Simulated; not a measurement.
# B2W (P6/mmm): notebook

The runs below take B2W through single point, with PBE0, PBEsol0, B3LYP.

All numbers are computed with an electronic-structure code; they aren't measurements. Logs are shortened: lines on timing, memory, paths and dates and some standing lists are left out, and cuts for length are marked.

**1. The crystal as given**

The structure is hexagonal, space group P6/mmm (No. 191). The conventional cell has a = 3.020 Å, b = 3.020 Å, c = 3.050 Å, α = 90.00°, β = 90.00°, γ = 120.00°. Around W (site symmetry 6/mmm) lie 12 B at 2.32 Å. B (site symmetry -6m2) is surrounded by 3 B at 1.74 Å.

**2. Single point, PBE0**

File input:

```
crystal:
  lattice:
    - [3.02, 0.0, 0.0]
    - [-1.51, 2.6153967194, 0.0]
    - [0.0, 0.0, 3.05]
  atoms:
    - { symbol: W, position: [0.0, 0.0, 0.0] }
    - { symbol: B, position: [0.6666666667, 0.3333333333, 0.5] }
    - { symbol: B, position: [0.3333333333, 0.6666666667, 0.5] }
hamiltonian:
  xc: pbe0
  pseudopotentials: { kind: paw }
kpoints:
  mp_grid: { grid: [5, 5, 5] }
scf:
  occupations: { method: fermi_dirac, width: 0.05 }
output:
  forces: true
  stress: true
  eigenvalues: true
```

Potentials or basis: built-in PAW.

What it wrote:

```text
Warning: output.stress: scf.convergence.dr2_threshold = 1e-7 eV (the SCF's general default) is looser than the 3e-10 eV advised for a printed stress (1e-10 eV for each atom of the cell: 3). What an SCF threshold leaves in a stress goes as its square root, and in the free energy as the threshold itself, and one threshold admits the most on a small cell: of the crystals measured, under no hybrid functional and no lock of the moments, on runs that ended without the residual-converged pass, on stresses that held no estimate of that error, the worst erred by over 100 MPa in a component at 1e-7 eV an atom and by under 5 at 1e-10. Set scf.convergence.dr2_threshold to 3e-10 eV or tighter. The threshold is an SCF's pass mark: one that does not reach it within its budget of iterations ends unconverged, or closes short of it on a stop that the run arms, and scf.convergence.dr2_threshold's page says what that costs each kind of run
Warning: output.stress: scf.exx.energy_threshold = 1e-6 eV is looser than the 3e-8 eV advised for a stress under a hybrid functional (1e-8 eV for each atom of the cell: 3). Every SCF of the exchange loop can meet its threshold on dr2 while the loop round them stops early: no threshold on dr2 bounds what that leaves in the stress. Set scf.exx.energy_threshold to 3e-8 eV or tighter. The threshold is the loop's pass mark: a loop that does not reach it within its budget of cycles ends unconverged, and scf.exx.energy_threshold's page has the law
GPUs: using 1 of 1 available (devices: 1).
Engine: dft, x86_64-unknown-linux-gnu
Pseudopotentials: kind: paw
Pseudopotential: W, paw, valence charge 14, recommended cutoff 420 eV (normal), W.paw
Pseudopotential: B, paw, valence charge 3, recommended cutoff 420 eV (normal), B.paw
Functional definition: PBE0
  parameter a = 0.25
  parameter kappa = 0.804
  parameter beta = 0.06672455060314922
  exchange = (1 - a)*pbe_x(kappa = kappa, mu = beta*pi^2/3) + a*exact_x
  correlation = pbe_c(beta = beta)
device memory: the entry about to start is reckoned to put 0.4 GiB on a device that reports 43.7 GiB free (of which the cap on the GPU budget leaves the run 18.0 GiB)
GPU FFT provider: cuFFT
GPU libraries: cuBLAS 13.8.2, cuFFT 12.4.0, cuSOLVER 12.3.4
Crystal: 3 atoms, lattice volume = 24.090 Å³
Basis set: ecut = 420 eV, 467 PW (Γ), exchange–correlation on 48×48×48 points (8 copies of the dense FFT grid, shifted against one another)
Bands: 14, of which v1, the nominal top of the filled ones, is band 10 counted from 1 (9 counted from 0)
Symmetry: 24 space group operations
Space group: P6/mmm (ITA 191), of the structure as read, at distance tolerance 2.9e-5 Å
k-points: 15 of 125
Non-local potential: W, projectors of the file, l = 0: 3, l = 1: 2, l = 2: 2, l = 3: 1
Non-local potential: B, projectors of the file, l = 0: 2, l = 1: 2, l = 2: 1
PAW form: soft (Blöchl's): semilocal exchange-correlation on the pseudo side does not see the compensation charge
PAW frozen core: W, regenerated for the run's functional, and the local potential with it (the file was generated under x = pbe(κ = 0.804, μ = 0.2195149727645171), c = pbe(β = 0.06672455060314922))
PAW frozen core: B, regenerated for the run's functional, and the local potential with it (the file was generated under x = pbe(κ = 0.804, μ = 0.2195149727645171), c = pbe(β = 0.06672455060314922))
PAW one-centre angular grid: W, 590 points (default); XC on 64 Gauss nodes
PAW one-centre angular grid: B, 110 points (default); XC on 64 Gauss nodes
[... 47 lines left out ...]
Exchange kernel: α = 0.2500, full range, Wigner–Seitz truncation, v(0) = 7177.7835 eV·Å³, q-mesh 5×5×5, nearest image of the exchange supercell L = 15.10 Å, pair-density grid 15×15×15, without the augmentation charges, whose exchange is taken in its separable form by FFT convolution over the k-point mesh (sized by the pseudopotential files, 18×18×24 at the most), smooth part of the exact exchange by density-matrix convolution in up to 1.02 GiB of GPU memory as planned if the GPU has room (build and FFT work areas not counted)
Frozen-core exchange: fock
SCF iter   1: F=—  HF=-10695.202952 eV  |F-HF|=—  |Δ(HF+E_count)|=         —  Δρ=7.85e-5  dr2=6.00e-6  ethr=3.17e-7  ⟨swp⟩=3.1  Hψ=471  notcnv=0
preconditioner: auto → none  [insulator: Δε(μ)=0.410 eV  Ē_g=12.572 eV  σ=0.050 eV  W_gap=0.83  n_scr=8 (ndim 8)  ℏωp=26.2 eV  f_vac=0.000  D(μ)=0.27/eV (n_scr^D=0)]
SCF iter   2: F=—  HF=-10695.203048 eV  |F-HF|=—  |Δ(HF+E_count)|=   9.58e-5  Δρ=4.66e-5  dr2=2.23e-6  ethr=3.66e-9  ⟨swp⟩=3.5  Hψ=525  notcnv=0
SCF iter   3: F=—  HF=-10695.203050 eV  |F-HF|=—  |Δ(HF+E_count)|=   2.37e-6  Δρ=2.78e-5  dr2=3.68e-7  ethr=2.69e-9  ⟨swp⟩=3.2  Hψ=482  notcnv=0
SCF iter   4: F=-10695.203050 eV  HF=-10695.203050 eV  |F-HF|=1.97e-9  |Δ(HF+E_count)|=   1.22e-7  Δρ=7.36e-6  dr2=8.28e-9  ethr=1.30e-9  ⟨swp⟩=3.1  Hψ=429  notcnv=0
SCF 3 converged in 4 iterations: F = -10695.203050 eV  dr2 = 8.28e-9
  Residual-converged pass: ⟨swp⟩=3.1  Hψ=489  notcnv=0  max |occ|·‖R‖ = 2.1e-6 eV (tolerance 2.4e-6 eV)  dr2=8.27e-9  dr2_onsite=4.35e-10  max |Δocc| = 2.1e-12
hybrid outer 2: dexx = +4.209e-7 eV, tail = 2.38e-8 eV, Δε = 6.07e-3 eV (about 4.61e-4 eV left of the loop's levels)
hybrid SCF converged: 2 outer / 15 inner (+7 warm-up), last move |dexx| = 4.21e-7 eV, tail = 2.38e-8 eV
Stability not checked: this state was not tested for a lower state beside it, because the functional holds exact exchange (a hybrid, or Hartree-Fock), whose exchange loop this test does not read (fock_operator; see scf.lower_state_search)
Free energy (F): -10695.203051 eV
Frozen-core exchange: fock
Harris-Foulkes:  -10695.203051 eV  (|F-HF|=1.97e-9)
Internal energy: -10695.200728 eV  (E = F + TS)
E sigma→0 (E₀):  -10695.201889 eV
Entropy (-TS):   -0.002322 eV (-0.774 meV/atom)
Fermi energy:    23.085555 eV
--- Per-component energies (eV) ---
  E_band       = -59.594228
  E_kinetic    = 564.389429
  E_local      = -620.933692  (includes V_loc(G=0)·N_el)
  E_nonlocal   = 23.384338
  E_hartree    = 235.134026
  E_xc         = -260.465978
  E_vxc        = -249.846529  (∫ρ·V_xc dr)
  E_exx        = -60.454224  (= α·E_x^exact, valence–valence)
  E_paw        = -8734.580383  (= ΣΔE_a)
  E_vpaw       = -125.947358  (= ΣTr[D̂ρ^β])
  E_aug_tail   = -0.000065  (compensation charges beyond the density's cutoff)
  E_ewald      = -1838.708337
  E_core_change = -2.965843  (= ΣΔE_core)
  E_smearing   = -0.002322  (= −TS)
  E_closure    = 0.000002  (closes the sum)
  Σ components = -10695.203051   (vs F -10695.203051, Δ=0.00e0)
--- Forces (eV/Å), atoms counted from 1 ---
  atom   1  W     -0.00000000     0.00000000     0.00000000
  atom   2  B     -0.00000000     0.00000000     0.00000000
  atom   3  B      0.00000000    -0.00000000    -0.00000000
  max |Σ_I F_I| component: 3.70e-17 eV/Å
--- Stress (GPa, compression-positive) ---
       21.656363      -0.000000      -0.000000
       -0.000000      21.656363      -0.000000
       -0.000000      -0.000000      45.893087
  P = ⅓ Tr σ = 29.7353 GPa (297.353 kbar)
--- Band table (eV; the first three rows and the last of 15) ---
  k-point 0: bands = ["-56.7979", "-19.7401", "-19.4977", "-19.4977", "3.7235", "15.3625", "15.3625", "15.4451", "18.2416", "23.7524", "23.7524", "27.2396", "27.2396", "27.2645"]
  k-point 1: bands = ["-56.7910", "-19.9196", "-19.4812", "-19.4812", "4.6092", "13.6414", "16.0062", "16.0062", "19.7899", "20.6962", "20.6962", "25.1425", "25.1425", "27.3292"]
  k-point 2: bands = ["-56.7798", "-20.2000", "-19.4545", "-19.4545", "6.7992", "10.5233", "17.9128", "17.9128", "18.7085", "18.7085", "21.0300", "21.0300", "23.4376", "27.0933"]
  k-point 14: bands = ["-56.7307", "-20.0710", "-20.0423", "-19.7701", "8.3689", "10.3059", "13.5751", "14.8647", "15.9828", "25.1722", "26.7335", "27.2759", "28.6964", "30.0591"]
```

Run time: 7.7 s. Hardware: 1 × NVIDIA H100 80GB HBM3 with 2 threads of AMD EPYC 7R13 (Zen 3), shared host; peak memory 1.6 GiB.

What came out:

```
Free energy            : -10695.2031 eV
Pressure               : 29.7 GPa
Band gap on the k mesh : none (metal or under the smearing width)
```

Stress tensor (GPa, compression positive):
```
21.66  0.00  0.00
 0.00 21.66  0.00
 0.00  0.00 45.89
```

Caveat: the k mesh is coarse (spacing up to 0.48 Å⁻¹), so the values aren't converged, least of all with exact exchange; the pressure on the cell as given is tens of GPa; the PAW data sets come from PBE, with cores solved anew for the run's functional, which leaves a small shift of forces and pressure; the thresholds are loose for stress. The run has no spin-orbit coupling, so splittings on W are missing.

(Part 1 of 2 ends here.)
